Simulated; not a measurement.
A crystal relaxed with r2SCAN in a PAW code has space group R-3m:H (No. 166) and a = 4.187 Å, c = 20.833 Å.

| atom | site | x | y | z |
| --- | --- | --- | --- | --- |
| K | 3b | 0.6667 | 0.3333 | 0.8333 |
| Na | 3a | 0.0000 | 0.0000 | 0.0000 |
| Xx | 6c | 0.0000 | 0.0000 | 0.7407 |

With r2SCAN the gap is 5.79 eV and direct, at Γ. With HSE06 the gap is 6.44 eV and direct, at Γ. Meshes: r2SCAN 8×8×8, HSE06 6×6×6. r2SCAN's ε∞ is 2.3 along x and y, 2.4 along z.

Problem. Which element is Xx?
A. H
B. F
C. I
D. Cl

Solution. D. Xx is Cl: KNaCl2 (R-3m) from a database of computed structures. Around K lie 6 Cl at 3.09 Å; around Na lie 6 Cl at 2.87 Å; around Cl lie 3 Na at 2.87 Å and 3 K at 3.09 Å.

Spin-unpolarised throughout; all numbers are computed.

Run times: 8 timed runs behind this (inputs of 4 atoms) needed 3.4 s to 10 min of wall time each (median 18 s), on 2 threads of Arm Neoverse V2. The hosts were shared with other jobs. The program was a development build.
